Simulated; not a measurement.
# BaSeO₄: field gradients at two levels of theory

Cell: a computed structure from the Materials Project (it need not be an observed phase), atoms as given.

```cif
data_BaSeO4
_symmetry_space_group_name_H-M 'Pnma'
_symmetry_Int_Tables_number 62
_cell_length_a 9.0997
_cell_length_b 5.6923
_cell_length_c 7.4029
_cell_angle_alpha 90.000
_cell_angle_beta 90.000
_cell_angle_gamma 90.000
loop_
_atom_site_label
_atom_site_type_symbol
_atom_site_symmetry_multiplicity
_atom_site_Wyckoff_symbol
_atom_site_fract_x
_atom_site_fract_y
_atom_site_fract_z
Ba Ba 4 c 0.6823 0.2500 0.3423
Se Se 4 c 0.5639 0.2500 0.8144
O9 O 8 d 0.4188 0.5149 0.3166
O17 O 4 c 0.8998 0.2500 0.5930
O21 O 4 c 0.1996 0.2500 0.5376
```

One atom of each set is listed.

First run. The numbers come from a DFT calculation (PBE, plane waves and PAW, scalar-relativistic, 420 eV cutoff, Γ-centred 3×4×4 k-points, Fermi–Dirac smearing 0.02 eV).

```tsv
site	V_zz (10²¹ V/m²)	η
Ba	6.71	0.78
Se	-0.86	0.46
O9	15.90	0.02
O17	16.64	0.01
O21	16.61	0.01
```

Second run. The same atoms and settings, except that the functional is r2SCAN and the cutoff is 500 eV.

(1) What does the second run give?

Answers

(1) 

```tsv
site	V_zz	η	change of V_zz
Ba	7.26	0.77	+0.55
Se	-0.98	0.43	-0.12
O9	16.54	0.02	+0.64
O17	17.12	0.02	+0.48
O21	17.23	0.01	+0.62
```

The largest change of V_zz is on O9, from 15.90 to 16.54. In per cent, |V_zz| changes by +8 on Ba, +14 on Se, +3 to +4 on O (all sites that start above 0.5).

Without spin–orbit coupling (the program notes it for Ba) the gradients can shift by some per cent, and by up to a factor of two, as the program warns.
For the first run: The largest force is 0.5 eV/Å, so the atoms aren't at the calculated equilibrium and relaxing them would move these values.
For the second run: The largest force is 0.3 eV/Å, so the atoms aren't at the calculated equilibrium and relaxing them would move these values.

Cost: of two timed runs behind this (inputs of 24 atoms), the shorter took 46 s of wall time and the longer 80 s, on one thread of Intel Xeon Platinum 8581C (Emerald Rapids). Launch command: `dft run input.yaml --threads 1 --pin off --max-ram 3072MiB --backend cpu --events-out ev --progress --plain --runs-dir out`. The hosts were shared with other jobs. The program was a development build.
